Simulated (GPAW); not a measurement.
**Nb: relaxation of cell and atoms with PBEsol**

Nb:

```
CELL_PARAMETERS angstrom
-1.66395 1.66395 1.66395
1.66395 -1.66395 1.66395
1.66395 1.66395 -1.66395
ATOMIC_POSITIONS crystal
Nb 0.00000 0.00000 0.00000
```

```yaml
Program: GPAW 26.7.0
Task: relaxation of cell and atoms
Functional: PBEsol
Potentials_or_basis: PAW data sets generated in the run's folder for this functional
Cutoff: 600 eV
Basis: pw
k_mesh: 11 × 11 × 11
Occupations: fermi-dirac, width 0.05 eV
Spin: no spin polarisation
Target_pressure: 2 GPa
Maxiter: 150
Optimizer: BFGS
Fmax: 0.02 eV/Å
Max_steps: 60
Target_pressure: 2 GPa
Convergence: density=1e-05 forces=0.0001
```

```
Relaxed volume                                         : 17.32 Å³/atom
Relaxed cell                                           : a = 2.823 Å, b = 2.823 Å, c = 2.823 Å, α = 109.47°, β = 109.47°, γ = 109.47°
Space group after relaxing (to 0.05 Å)                 : Im-3m (No. 229)
Energy change on relaxing (the enthalpy is what falls) : -22.6 meV/atom
Ionic steps                                            : 3
Pressure after relaxing                                : 2.1 GPa
Band gap on the k mesh                                 : none (metal or under the smearing width)
```

The path:
| step | energy change (eV) | largest force (eV/Å) | pressure (GPa) | volume (Å³) |
| --- | --- | --- | --- | --- |
| 1 | 0.0000 | 0.0000 | -8.45 | 18.43 |
| 2 | -0.0240 | 0.0000 | 0.14 | 17.50 |
| 3 | -0.0226 | 0.0000 | 2.05 | 17.32 |

Final structure:
```
Nb
1.0
    -1.62992    1.62992    1.62992
     1.62992   -1.62992    1.62992
     1.62992    1.62992   -1.62992
Nb
1
Direct
  0.00000 0.00000 0.00000
```

Levels at points of the mesh, in eV from the Fermi level:
```tsv
k point	band 4	band 5	band 6	band 7	band 8	band 9
(0.00, 0.00, 0.00)	-29.47	-5.95	0.40	0.40	0.40	3.42
```

Run time: 43 s on 1 thread of Intel(R) Xeon(R) Platinum 8375C CPU @ 2.90GHz (Ice Lake), on a shared host, peak memory 0.15 GiB.

Caveat: the real-space grid changes only in steps as the cell moves.
